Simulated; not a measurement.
# Co3W: convergence and cost

The task, for Co3W: see how the fraction of exact exchange in HSE06 moves the results.

Program: an electronic-structure code. Level of theory: DFT PBEsol, scalar-relativistic, plane waves, PAW for the base; runs at other levels say so in their headings and inputs. These are calculated values, not measurements.

**1. The structure to begin with**

It takes space group Pm-3m (No. 221, cubic). Conventional cell: a = 3.567 Å, b = 3.567 Å, c = 3.567 Å, α = 90.00°, β = 90.00°, γ = 90.00°. Co (site symmetry 4/mmm) has 8 Co at 2.52 Å and 4 W at 2.52 Å as nearest neighbours. W (site symmetry m-3m) has 12 Co at 2.52 Å as nearest neighbours.

Coordinates:

```cif
data_structure
_symmetry_space_group_name_H-M 'Pm-3m'
_symmetry_Int_Tables_number 221
_cell_length_a 3.5669
_cell_length_b 3.5669
_cell_length_c 3.5669
_cell_angle_alpha 90.000
_cell_angle_beta 90.000
_cell_angle_gamma 90.000
_cell_volume 45.38
loop_
_atom_site_label
_atom_site_type_symbol
_atom_site_symmetry_multiplicity
_atom_site_Wyckoff_symbol
_atom_site_fract_x
_atom_site_fract_y
_atom_site_fract_z
_atom_site_occupancy
Co1 Co 3 c 0.50000 0.50000 0.00000 1
W1 W 1 a 0.00000 0.00000 0.00000 1
```

Source of the structure: the Materials Project (structure only). It is taken as it stands there.

**2. The base run, which the others are set against**

Input file input.yaml:

```yaml
crystal:
  lattice:
    - [3.5668730067, 0.0, 0.0]
    - [0.0, 3.5668730067, 0.0]
    - [0.0, 0.0, 3.5668730067]
  atoms:
    - { symbol: Co, position: [0.5, 0.5, 0.0], spin: -0.24 }
    - { symbol: Co, position: [0.5, 0.0, 0.5], spin: -0.24 }
    - { symbol: Co, position: [0.0, 0.5, 0.5], spin: -0.24 }
    - { symbol: W, position: [0.0, 0.0, 0.0] }
basis:
  ecutwfc: 420
kpoints:
  mp_grid: { grid: [12, 12, 12] }
hamiltonian:
  xc: pbesol
scf:
  occupations: { method: gaussian, width: 0.1 }
output:
  forces: true
  stress: true
  eigenvalues: true
  populations: true
  write_density: true
  write_potential: true
  elf: true
  volumetric_format: npy
magnetization:
  spin_polarized: true
```

Its results, from an earlier run: -6383.9798 eV/atom at zero smearing, pressure -4.07 GPa, largest force 0.000 eV/Å, no gap on the mesh, site moments Co -0.25 (×3), W +0.07 μB, in 12 SCF cycles and 27 s.

**3. Fraction of exact exchange in HSE06 set to 0.05**

Input file input.yaml:

```yaml
crystal:
  lattice:
    - [3.5668730067, 0.0, 0.0]
    - [0.0, 3.5668730067, 0.0]
    - [0.0, 0.0, 3.5668730067]
  atoms:
    - { symbol: Co, position: [0.5, 0.5, 0.0], spin: -0.27 }
    - { symbol: Co, position: [0.5, 0.0, 0.5], spin: -0.27 }
    - { symbol: Co, position: [0.0, 0.5, 0.5], spin: -0.27 }
    - { symbol: W, position: [0.0, 0.0, 0.0] }
basis:
  ecutwfc: 420
kpoints:
  mp_grid: { grid: [6, 6, 6] }
hamiltonian:
  xc: { preset: hse06, exx: 0.05 }
scf:
  occupations: { method: gaussian, width: 0.1 }
output:
  forces: true
  stress: true
  eigenvalues: true
  populations: true
magnetization:
  spin_polarized: true
```

Launch:

```console
$ dft run input.yaml --threads 1 --pin off --max-ram 2560MiB --backend cpu --events-out ev --progress --plain --runs-dir out
```

**4. Fraction of exact exchange in HSE06 set to 0.15**

Edit input.yaml of step 3 so:

```diff
@@ -15,3 +15,3 @@
 hamiltonian:
-  xc: { preset: hse06, exx: 0.05 }
+  xc: { preset: hse06, exx: 0.15 }
 scf:
```

**5. Fraction of exact exchange in HSE06: 0.25**

Edit input.yaml of step 4 so:

```diff
@@ -15,3 +15,3 @@
 hamiltonian:
-  xc: { preset: hse06, exx: 0.15 }
+  xc: { preset: hse06, exx: 0.25 }
 scf:
```

**6. Fraction of exact exchange in HSE06: 0.35**

Edit input.yaml of step 5 so:

```diff
@@ -15,3 +15,3 @@
 hamiltonian:
-  xc: { preset: hse06, exx: 0.25 }
+  xc: { preset: hse06, exx: 0.35 }
 scf:
```

(Steps that only read results are left out.)

Q: Predict the outcome of the series: the values and the trend.

**Answer**, as computed:

```
                                                   quantity                                               value
gap on the mesh (eV) by fraction of exact exchange in HSE06  0.05: metal; 0.15: metal; 0.25: metal; 0.35: metal
```

**Reading.** No run finds a gap on its mesh. The largest site moment goes from 0.44 μB (0.05) to 0.92 μB (0.35). Other magnetic orders or occupations could lie lower; they were not searched in full. Spin-orbit coupling is left out for W.

Run times: 5 of the runs behind this (inputs of 4 atoms) took 33 s to 4.7 min of wall time each (median 4.2 min), on one thread of Arm Neoverse V1 or Intel Xeon at 2.7 GHz. For example: PBEsol single point, 33 s. The hosts were shared with other jobs. The program was a development build.
